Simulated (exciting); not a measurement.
**CaSi2: single point with PBE**

The system is CaSi2.

```
CELL_PARAMETERS angstrom
1.91913 1.10801 5.27851
-1.91913 1.10801 5.27851
0.00000 -2.21602 5.27851
ATOMIC_POSITIONS crystal
Ca 0.00000 0.00000 0.00000
Si 0.19684 0.19684 0.19684
Si 0.80316 0.80316 0.80316
```

The cell is a database's computed one.

```yaml
Program: exciting sodium
Task: single point
Functional: PBE
Potentials_or_basis: all-electron LAPW+lo, shipped species files, valence relativity iora*
rgkmax: 7.7
k_mesh: 8 × 8 × 8
Occupations: gaussian, width 0.011 eV
Spin: no spin polarisation
outputlevel: high
gmaxvr_cutoff_of_density_and_potential: 14 1/bohr
lmaxapw_and_lmaxmat: 10
lmaxvr: 8
nempty: 12
Valence_relativity: iora*
epsengy: 1e-05 Ha
epspot: 1e-05 Ha
maxscl: 60
Muffin-tin_radii: Ca 2.2, Si 2.0 bohr
```

```json
{
 "Largest force": "0.154 eV/Å",
 "Band gap on the k mesh": "none (metal or under the smearing width)",
 "All electrons inside the program's atomic spheres": "Ca 17.94; Si 11.73 (radii Ca 2.2, Si 2.0 bohr)"
}
```

Forces on the atoms (eV/Å):
```
Ca   0.000  0.000  0.000
Si   0.000  0.000  0.154
Si   0.000  0.000 -0.154
```

Levels at points of the mesh, in eV from the Fermi level:
```
           k point  band 6  band 7  band 8  band 9  band 10  band 11  band 12  band 13
(0.00, 0.00, 0.00)   -4.30   -2.38   -1.03   -1.03     1.88     2.91     2.91     2.93
(0.50, 0.00, 0.00)   -7.23   -2.48   -2.45   -1.78    -0.01     0.75     3.53     4.00
(0.50, 0.50, 0.00)   -7.32   -3.39   -2.29   -1.84     0.01     2.22     3.08     3.56
(0.50, 0.50, 0.50)   -5.87   -0.71   -0.71    0.40     1.42     1.70     1.70     2.62
```

Wall time 6.2 min on 1 thread of Arm Neoverse V1 (shared host), peak memory 0.19 GiB.
